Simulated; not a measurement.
# MoN2 (C2/m): relaxation of cell and atoms with LDA

Aim: the relaxation of cell and atoms of MoN2 with LDA.

Program: an electronic-structure code. These are calculated values, not measurements. Logs are shortened: lines on timing, memory, paths and dates and some standing lists are left out, and cuts for length are marked.

### 1 The crystal as given

Symmetry: C2/m, No. 12, monoclinic system. The conventional cell has a = 10.729 Å, b = 3.738 Å, c = 4.185 Å, α = 90.00°, β = 112.27°, γ = 90.00°. Around Mo (site symmetry m) lie 4 N at 1.84 to 2.01 Å. N (site symmetry m) has 2 Mo at 1.84 to 2.01 Å as nearest neighbours. Around N (site symmetry m) lie 3 Mo at 1.97 to 2.16 Å.

The cell comes from a database or a generator and needn't be the stable form of this composition.

### 2 Relaxation of cell and atoms, LDA

input.yaml

```yaml
crystal:
  lattice:
    - [5.364707, -1.869004, 0.0]
    - [5.364707, 1.869004, 0.0]
    - [-1.585762, 0.0, 3.873205]
  atoms:
    - { symbol: Mo, position: [0.616846, 0.616846, 0.307843] }
    - { symbol: Mo, position: [0.383154, 0.383154, 0.692157] }
    - { symbol: "N", position: [0.584995, 0.584995, 0.844912] }
    - { symbol: "N", position: [0.415005, 0.415005, 0.155088] }
    - { symbol: "N", position: [0.833405, 0.833405, 0.55653] }
    - { symbol: "N", position: [0.166595, 0.166595, 0.44347] }
hamiltonian:
  xc: lda
  pseudopotentials: { kind: paw }
kpoints:
  mp_grid: { grid: [8, 8, 7] }
scf:
  occupations: { method: fermi_dirac, width: 0.05 }
output:
  forces: true
  stress: true
  eigenvalues: true
  write_density: true
  write_potential: true
  elf: true
  volumetric_format: npy
relax:
  f_tol: 0.01
  max_steps: 40
  cell: { stress_tol: 0.05 }
```

Potentials or basis: built-in PAW.

Command:

```console
dft run input.yaml --threads 2 --pin off --max-ram 5632MiB --backend cpu --events-out ev --progress --plain --runs-dir out
```

Output:

```text
Warning: RAYON_NUM_THREADS=2 ignored (pool sized by the plan → 2); use --threads N
Engine: dft, x86_64-unknown-linux-gnu
Pseudopotentials: kind: paw
Pseudopotential: Mo, paw, valence charge 14, recommended cutoff 420 eV (normal), Mo.paw
Pseudopotential: N, paw, valence charge 5, recommended cutoff 420 eV (normal), N.paw
Functional definition: SPW92
  exchange = slater_x
  correlation = pw_c
Crystal: 6 atoms, lattice volume = 77.671 Å³
Basis set: ecut = 420 eV, 1515 PW (Γ)
Bands: 30, of which v1, the nominal top of the filled ones, is band 24 counted from 1 (23 counted from 0)
Symmetry: 4 space group operations
Space group: C2/m (ITA 12), of the structure as read, at distance tolerance 4.3e-5 Å
k-points: 129 of 448
Non-local potential: Mo, projectors of the file, l = 0: 3, l = 1: 2, l = 2: 2, l = 3: 1
Non-local potential: N, projectors of the file, l = 0: 2, l = 1: 2, l = 2: 1
PAW form: soft (Blöchl's): semilocal exchange-correlation on the pseudo side does not see the compensation charge
PAW frozen core: Mo, regenerated for the run's functional, and the local potential with it (the file was generated under x = pbe(κ = 0.804, μ = 0.2195149727645171), c = pbe(β = 0.06672455060314922))
PAW frozen core: N, regenerated for the run's functional, and the local potential with it (the file was generated under x = pbe(κ = 0.804, μ = 0.2195149727645171), c = pbe(β = 0.06672455060314922))
PAW one-centre angular grid: Mo, 590 points (default); XC on 64 Gauss nodes
PAW one-centre angular grid: N, 110 points (default); XC on 64 Gauss nodes
Initial density: superposition of atomic densities (neutral atoms: chi_scale 0, normalization atom), corrected by the library's trained network
Initial wavefunctions: pseudopotential atomic-orbital guess
Functional: x = slater, c = lda
SCF iter   1: F=—  HF=-11181.004365 eV  |F-HF|=—  |Δ(HF+E_count)|=         —  Δρ=1.13e-2  dr2=6.43e-2  ethr=1.77e-3  ⟨swp⟩=6.1  Hψ=15793  notcnv=0
preconditioner: auto → LDOS  [metal: Δε(μ)=0.013 eV  Ē_g=8.122 eV  σ=0.050 eV  W_gap=0.06  n_scr=18 (ndim 8)  ℏωp=23.8 eV  f_vac=0.065  D(μ)=1.38/eV (n_scr^D=6)  β→1.0]
SCF iter   2: F=—  HF=-11180.994543 eV  |F-HF|=—  |Δ(HF+E_count)|=   9.82e-3  Δρ=6.83e-3  dr2=4.79e-2  ethr=1.34e-4  ⟨swp⟩=2.0  Hψ=8438  notcnv=0  defer=67
SCF iter   3: F=—  HF=-11180.986433 eV  |F-HF|=—  |Δ(HF+E_count)|=   8.11e-3  Δρ=3.45e-3  dr2=1.20e-2  ethr=9.99e-5  ⟨swp⟩=2.0  Hψ=6220  notcnv=0  defer=67
SCF iter   4: F=—  HF=-11180.984867 eV  |F-HF|=—  |Δ(HF+E_count)|=   1.57e-3  Δρ=5.79e-4  dr2=2.29e-4  ethr=2.49e-5  ⟨swp⟩=2.1  Hψ=4860  notcnv=0  defer=67
SCF iter   5: F=—  HF=-11180.984827 eV  |F-HF|=—  |Δ(HF+E_count)|=   3.92e-5  Δρ=1.19e-4  dr2=7.05e-6  ethr=4.78e-7  ⟨swp⟩=2.0  Hψ=5591  notcnv=0  defer=67
SCF iter   6: F=—  HF=-11180.984826 eV  |F-HF|=—  |Δ(HF+E_count)|=   1.31e-6  Δρ=2.66e-5  dr2=3.22e-7  ethr=1.47e-8  ⟨swp⟩=2.0  Hψ=5735  notcnv=0  defer=67
SCF iter   7: F=-11180.984826 eV  HF=-11180.984826 eV  |F-HF|=1.71e-10  |Δ(HF+E_count)|=   5.28e-8  Δρ=4.41e-6  dr2=7.56e-9  ethr=2.08e-10  ⟨swp⟩=10.3  Hψ=25103  notcnv=0
SCF 1 converged in 7 iterations: F = -11180.984826 eV  dr2 = 7.56e-9
relax step   1: F+E_penalty+E_count = -11180.98482623 eV  Δ(F+E_penalty+E_count) = +0.000e0 eV  max|allowed force component| = 6.305e-1 eV/Å  Δτ_max = 0.0000 Å  P = -13.908 GPa  Ω = 77.671 Å³  (7 SCF iters, dr2 threshold 1.00e-7 eV, accepted)
Crystal: 6 atoms, lattice volume = 71.516 Å³
Basis set: ecut = 420 eV, 1391 PW (Γ)
Initial density: handed on by an earlier stage of this run
Initial wavefunctions: those handed on with the density
iter 1 solved again at ethr=1.30e-3 eV; its pass at ethr=3.10e-3 eV (dr2=6.22e-1 eV) is discarded
SCF iter   1: F=—  HF=-11181.356813 eV  |F-HF|=—  |Δ(HF+E_count)|=         —  Δρ=2.89e-2  dr2=6.62e-1  ethr=1.30e-3  ⟨swp⟩=1.0  Hψ=23176  notcnv=0
preconditioner: auto → LDOS  [metal: Δε(μ)=0.047 eV  Ē_g=8.622 eV  σ=0.050 eV  W_gap=0.23  n_scr=18 (ndim 8)  ℏωp=24.8 eV  f_vac=0.023  D(μ)=0.92/eV (n_scr^D=2)  β→1.0]
SCF iter   2: F=—  HF=-11181.706948 eV  |F-HF|=—  |Δ(HF+E_count)|=   3.50e-1  Δρ=5.96e-2  dr2=3.17e0  ethr=1.30e-3  ⟨swp⟩=3.0  Hψ=7120  notcnv=0  defer=1  recentre
SCF iter   3: F=—  HF=-11181.252785 eV  |F-HF|=—  |Δ(HF+E_count)|=   4.54e-1  Δρ=7.64e-3  dr2=4.95e-2  ethr=1.30e-3  ⟨swp⟩=2.0  Hψ=7695  notcnv=0  defer=21
SCF iter   4: F=—  HF=-11181.245348 eV  |F-HF|=—  |Δ(HF+E_count)|=   7.44e-3  Δρ=5.95e-4  dr2=1.04e-4  ethr=1.03e-4  ⟨swp⟩=2.0  Hψ=6057  notcnv=0  defer=21
[... 314 lines left out ...]
SCF iter   1: F=—  HF=-11181.533237 eV  |F-HF|=—  |Δ(HF+E_count)|=         —  Δρ=2.11e-4  dr2=2.15e-5  ethr=4.88e-8  ⟨swp⟩=2.3  Hψ=21331  notcnv=0
preconditioner: auto → Kerker (q_TF=auto, 2.575 Å⁻¹)  [metal: Δε(μ)=0.034 eV  Ē_g=8.742 eV  σ=0.050 eV  W_gap=0.17  n_scr=22 (ndim 8)  ℏωp=25.5 eV  f_vac=0.008  D(μ)=0.58/eV (n_scr^D=2)]
SCF iter   2: F=—  HF=-11181.533236 eV  |F-HF|=—  |Δ(HF+E_count)|=   1.43e-6  Δρ=1.10e-4  dr2=5.80e-6  ethr=4.47e-8  ⟨swp⟩=1.0  Hψ=3874  notcnv=0
SCF iter   3: F=—  HF=-11181.533231 eV  |F-HF|=—  |Δ(HF+E_count)|=   4.51e-6  Δρ=2.46e-5  dr2=5.27e-7  ethr=1.21e-8  ⟨swp⟩=2.6  Hψ=5883  notcnv=0
SCF iter   4: F=—  HF=-11181.533231 eV  |F-HF|=—  |Δ(HF+E_count)|=   1.16e-7  Δρ=6.12e-6  dr2=4.37e-8  ethr=1.10e-9  ⟨swp⟩=2.7  Hψ=5906  notcnv=0
iter 5 did not close the SCF: its close was put off for the readings that it lacked (scf_convergence_deferred on its scf_iter line)
SCF iter   5: F=-11181.533231 eV  HF=-11181.533231 eV  |F-HF|=3.43e-9  |Δ(HF+E_count)|=   7.60e-9  Δρ=1.82e-6  dr2=6.08e-9  ethr=9.10e-11  ⟨swp⟩=2.3  Hψ=5576  notcnv=0
SCF iter   6: F=-11181.533231 eV  HF=-11181.533231 eV  |F-HF|=1.75e-10  |Δ(HF+E_count)|=   1.27e-9  Δρ=5.51e-7  dr2=3.92e-10  ethr=1.27e-11  ⟨swp⟩=5.5  Hψ=21076  notcnv=0
SCF 27 converged in 6 iterations: F = -11181.533231 eV  dr2 = 3.92e-10
relax step  27: F+E_penalty+E_count = -11181.53323125 eV  Δ(F+E_penalty+E_count) = -1.051e-4 eV  max|allowed force component| = 1.540e-3 eV/Å  Δτ_max = 0.0012 Å  P = -0.000 GPa  Ω = 67.881 Å³  energy of the carried Pulay correction = +8.666e-5 eV  (6 SCF iters, dr2 threshold 1.90e-8 eV, accepted)
iter 1 solved again at ethr=3.18e-7 eV; its pass at ethr=3.10e-3 eV (dr2=1.53e-4 eV) is discarded
SCF iter   1: F=—  HF=-11181.533144 eV  |F-HF|=—  |Δ(HF+E_count)|=         —  Δρ=6.45e-6  dr2=5.53e-9  ethr=3.18e-7  ⟨swp⟩=3.2  Hψ=25937  notcnv=0
eigensolver tolerance schedule: the retry pair's looser diagonalisation over-reported the residual by 27599.91 of it (diagonalisation noise at an unbounded share of the residual, at the tolerance the schedule requests for it); recorded, not acted on — ethr = c·dr2/N_el stays at c = 1.0e-1
SCF iter   2: F=—  HF=-11181.533145 eV  |F-HF|=—  |Δ(HF+E_count)|=   9.43e-7  Δρ=3.27e-6  dr2=1.30e-9  ethr=1.15e-11  ⟨swp⟩=3.1  Hψ=8962  notcnv=0
SCF iter   3: F=—  HF=-11181.533145 eV  |F-HF|=—  |Δ(HF+E_count)|=  8.88e-10  Δρ=1.41e-6  dr2=3.09e-10  ethr=2.70e-12  ⟨swp⟩=1.0  Hψ=3870  notcnv=0
iter 4 did not close the SCF: its close was put off for the readings that it lacked (scf_convergence_deferred on its scf_iter line)
SCF iter   4: F=-11181.533145 eV  HF=-11181.533145 eV  |F-HF|=2.36e-11  |Δ(HF+E_count)|=  1.80e-10  Δρ=1.36e-7  dr2=3.83e-11  ethr=1.00e-12  ⟨swp⟩=1.0  Hψ=3886  notcnv=0
iter 5 did not close the SCF: its close was put off for the readings that it lacked (scf_convergence_deferred on its scf_iter line)
SCF iter   5: F=-11181.533145 eV  HF=-11181.533145 eV  |F-HF|=1.82e-12  |Δ(HF+E_count)|=  7.28e-12  Δρ=3.94e-8  dr2=3.07e-12  ethr=1.00e-12  ⟨swp⟩=1.0  Hψ=3870  notcnv=0
iter 6 did not close the SCF: its close was put off for the readings that it lacked (scf_convergence_deferred on its scf_iter line)
SCF iter   6: F=-11181.533145 eV  HF=-11181.533145 eV  |F-HF|=0.00e0  |Δ(HF+E_count)|=  1.82e-12  Δρ=1.09e-8  dr2=7.44e-14  ethr=1.00e-12  ⟨swp⟩=1.0  Hψ=3870  notcnv=0
iter 7 did not close the SCF: its close was put off for the readings that it lacked (scf_convergence_deferred on its scf_iter line)
SCF iter   7: F=-11181.533145 eV  HF=-11181.533145 eV  |F-HF|=0.00e0  |Δ(HF+E_count)|=  1.82e-12  Δρ=4.17e-9  dr2=1.28e-14  ethr=1.00e-12  ⟨swp⟩=1.0  Hψ=3870  notcnv=0
SCF iter   8: F=-11181.533145 eV  HF=-11181.533145 eV  |F-HF|=3.64e-12  |Δ(HF+E_count)|=  1.82e-12  Δρ=1.21e-9  dr2=1.78e-15  ethr=1.00e-12  ⟨swp⟩=3.0  Hψ=11324  notcnv=0
SCF 28 converged in 8 iterations: F = -11181.533145 eV  dr2 = 1.78e-15
relax step  28: F+E_penalty+E_count = -11181.53314479 eV  Δ(F+E_penalty+E_count) = +8.646e-5 eV  max|allowed force component| = 1.543e-3 eV/Å  Δτ_max = 0.0000 Å  P = -0.002 GPa  Ω = 67.881 Å³  stress off target by 1.31e-2 GPa  SCF on the basis re-selected at this cell (its energy is not comparable with the rows above)  (8 SCF iters)
basis re-selected at this cell: Δ(F+E_penalty+E_count) = +8.646e-5 eV, ΔP = -0.001 GPa vs the last step (what re-selecting the basis moved, of the pressure what is left beyond the Pulay correction that the steps carried, after the strain that the cell walked since its last selection, with what the two solves' SCF thresholds leave and, on support functions, any second-order correction that the steps lacked; it is no measure of the basis error at this ecutwfc). This SCF's stress stands 1.31e-2 GPa from its target on what of the cell is left free (relax.cell.stress_tol is 5.00e-2 GPa) and its largest allowed force component is 1.54e-3 eV/Å (relax.f_tol is 1.00e-2 eV/Å): within both
SCF converged after 8 iterations
Free energy (F): -11181.533145 eV
Harris-Foulkes:  -11181.533145 eV  (|F-HF|=3.64e-12)
Internal energy: -11181.527819 eV  (E = F + TS)
E sigma→0 (E₀):  -11181.530482 eV
Entropy (-TS):   -0.005326 eV (-0.888 meV/atom)
Fermi energy:    12.050233 eV
--- Per-component energies (eV) ---
  E_band       = -294.323590
  E_kinetic    = 1399.686139
  E_local      = -3161.690698  (includes V_loc(G=0)·N_el)
  E_nonlocal   = 480.479971
  E_hartree    = 1058.082795
  E_xc         = -599.657120
  E_vxc        = -757.267535  (∫ρ·V_xc dr)
  E_paw        = -6648.401002  (= ΣΔE_a)
  E_vpaw       = -371.697387  (= ΣTr[D̂ρ^β])
  E_aug_tail   = 0.000328  (compensation charges beyond the density's cutoff)
  E_ewald      = -3711.294041
  E_core_change = 1.265809  (= ΣΔE_core)
  E_smearing   = -0.005326  (= −TS)
  E_closure    = -0.000000  (closes the sum)
  Σ components = -11181.533145   (vs F -11181.533145, Δ=0.00e0)
--- Forces (eV/Å), atoms counted from 1 ---
  atom   1  Mo     0.00154265     0.00000000    -0.00021482
  atom   2  Mo    -0.00154265    -0.00000000     0.00021482
  atom   3  N     -0.00064566    -0.00000000     0.00035973
  atom   4  N      0.00064566     0.00000000    -0.00035973
  atom   5  N     -0.00036007     0.00000000    -0.00082440
  atom   6  N      0.00036007    -0.00000000     0.00082440
  max |Σ_I F_I| component: 5.42e-20 eV/Å
--- Stress (GPa, compression-positive) ---
        0.002225       0.000000       0.005266
        0.000000       0.003850       0.000000
        0.005266       0.000000      -0.011309
  P = ⅓ Tr σ = -0.0017 GPa (-0.017 kbar)
--- Band table (eV; the first three rows and the last of 129) ---
  k-point 0: bands = ["-49.6318", "-49.5967", "-24.0621", "-23.8346", "-23.7976", "-23.7802", "-23.7308", "-23.6680", "-3.6424", "-1.7877", "-1.4447", "-1.0689", "5.3321", "5.9698", "6.3939", "6.7753", "7.6192", "8.1555", "9.4235", "9.8920", "10.1310", "10.7339", "11.8985", "12.0625", "12.0670", "12.4388", "15.2627", "16.2989", "16.7679", "17.0559"]
  k-point 1: bands = ["-49.6299", "-49.5975", "-24.0488", "-23.8353", "-23.7994", "-23.7949", "-23.7385", "-23.6862", "-3.4619", "-1.7628", "-1.4727", "-0.9850", "5.2557", "6.1305", "6.4156", "6.6088", "7.5397", "8.2243", "9.5706", "9.8297", "10.0828", "10.5444", "11.3329", "11.8779", "12.2040", "13.4183", "14.9306", "15.3779", "16.6776", "16.9747"]
  k-point 2: bands = ["-49.6251", "-49.5998", "-24.0145", "-23.8376", "-23.8365", "-23.7895", "-23.7647", "-23.7266", "-2.9988", "-1.6677", "-1.5536", "-0.9100", "5.3443", "6.4541", "6.4673", "6.6278", "7.3610", "7.9967", "9.3067", "9.6627", "10.1026", "10.2778", "10.8320", "11.3247", "12.7974", "14.0677", "14.3388", "14.7374", "16.7055", "16.9468"]
  k-point 128: bands = ["-49.6190", "-49.6039", "-24.0084", "-23.9377", "-23.8384", "-23.7842", "-23.7563", "-23.6941", "-2.5126", "-1.6482", "-1.5062", "-1.0453", "5.4809", "5.8525", "6.4289", "7.4180", "8.0274", "8.0874", "8.8425", "9.1556", "9.2115", "10.0942", "10.4785", "11.3228", "13.1028", "13.8585", "14.3270", "15.2777", "17.0527", "17.0689"]
--- Relaxed structure (25 steps of the walk, 22 accepted, 3 SCFs on fresh bases) ---
  F+E_penalty+E_count = -11181.53314479 eV   max|allowed force component| = 1.543e-3 eV/Å   (the final SCF, on the basis selected at the relaxed cell)
  cell:  # Å, volume = 67.8813 Å³
    - [5.3022195610232075, -1.7454233081735295, 0.6834487607524856]
    - [5.3022195610232075, 1.7454233081735295, 0.6834487607524856]
    - [-1.0738556901871716, 0.0, 3.529007553072464]
  atoms:
    - { symbol: Mo, position: [0.6273232186596859, 0.6273232186596859, 0.3121023924696772] }
    - { symbol: Mo, position: [0.37267678134031385, 0.37267678134031385, 0.6878976075303227] }
    - { symbol: N, position: [0.5598241963232375, 0.5598241963232375, 0.7761682526162088] }
    - { symbol: N, position: [0.44017580367676246, 0.44017580367676246, 0.22383174738379139] }
    - { symbol: N, position: [0.803447415846172, 0.803447415846172, 0.7130052284654887] }
    - { symbol: N, position: [0.19655258415382784, 0.19655258415382784, 0.28699477153451103] }
```

It took 4.9 min on 2 threads of Intel Xeon Platinum 8375C at 2.90GHz (Ice Lake), shared host; peak memory 0.55 GiB.

What came out:

| Item | Value |
| --- | --- |
| Free energy | -11181.5331 eV |
| Relaxed volume | 11.31 Å³/atom |
| Relaxed cell | a = 5.624 Å, b = 5.624 Å, c = 3.689 Å, α = 99.10°, β = 99.10°, γ = 36.16° |
| Space group after relaxing (to 0.05 Å) | C2/m (No. 12) |
| Energy gained by relaxing | 91.4 meV/atom |
| Ionic steps | 25 |
| Pressure after relaxing | 0.0 GPa |
| Band gap on the k mesh | none (metal or under the smearing width) |

The path:
```
step  energy change (eV)  largest force (eV/Å)  volume (Å³)
   1              0.0000                0.7254        77.67
   2             -0.2605                0.6650        71.52
   3             -0.2755                0.3302        71.85
   4             -0.2906                0.2220        72.08
   5             -0.3110                0.3563        71.93
   6             -0.3226                0.0917        71.97
   7             -0.3261                0.1141        72.08
   8             -0.3346                0.0953        72.10
   9             -0.3506                0.1255        72.08
  10             -0.3828                0.4263        71.37
  11             -0.4307                0.2584        70.11
  12             -0.4606                0.4257        69.20
  13             -0.5050                0.3284        68.56
  14             -0.5284                0.2270        67.91
  15             -0.5300                0.1180        67.79
  16             -0.5348                0.0178        68.01
  17             -0.5346                0.0132        68.08
  18             -0.5346                0.0064        68.08
  19             -0.5449                0.0101        68.08
  20             -0.5485                0.0173        67.91
  21             -0.5488                0.0075        67.89
  22             -0.5488                0.0048        67.90
  23             -0.5483                0.0049        67.90
  24             -0.5484                0.0016        67.88
  25             -0.5483                0.0016        67.88
```

Final structure:
```
CELL_PARAMETERS angstrom
5.30222 -1.74542 0.68345
5.30222 1.74542 0.68345
-1.07386 0.00000 3.52901
ATOMIC_POSITIONS crystal
Mo 0.62732 0.62732 0.31210
Mo 0.37268 0.37268 0.68790
N 0.55982 0.55982 0.77617
N 0.44018 0.44018 0.22383
N 0.80345 0.80345 0.71301
N 0.19655 0.19655 0.28699
```

Levels at points of the mesh, in eV from the Fermi level:
| k point | band 22 | band 23 | band 24 | band 25 | band 26 | band 27 |
| --- | --- | --- | --- | --- | --- | --- |
| (0.00, 0.00, 0.00) | -1.32 | -0.15 | 0.01 | 0.02 | 0.39 | 3.21 |
| (0.00, -0.50, 0.00) | -1.99 | -0.92 | -0.07 | 0.81 | 1.92 | 2.35 |
| (-0.50, -0.50, 0.00) | -0.72 | -0.65 | -0.40 | -0.18 | 0.47 | 3.42 |

Caveat: the plane-wave basis is chosen anew once the cell has moved, so the energies of steps on either side of that aren't comparable; the pressure holds a Pulay correction of +0.7 GPa for the finite cutoff; the PAW data sets come from PBE, with cores solved anew for the run's functional, which leaves a small shift of forces and pressure.
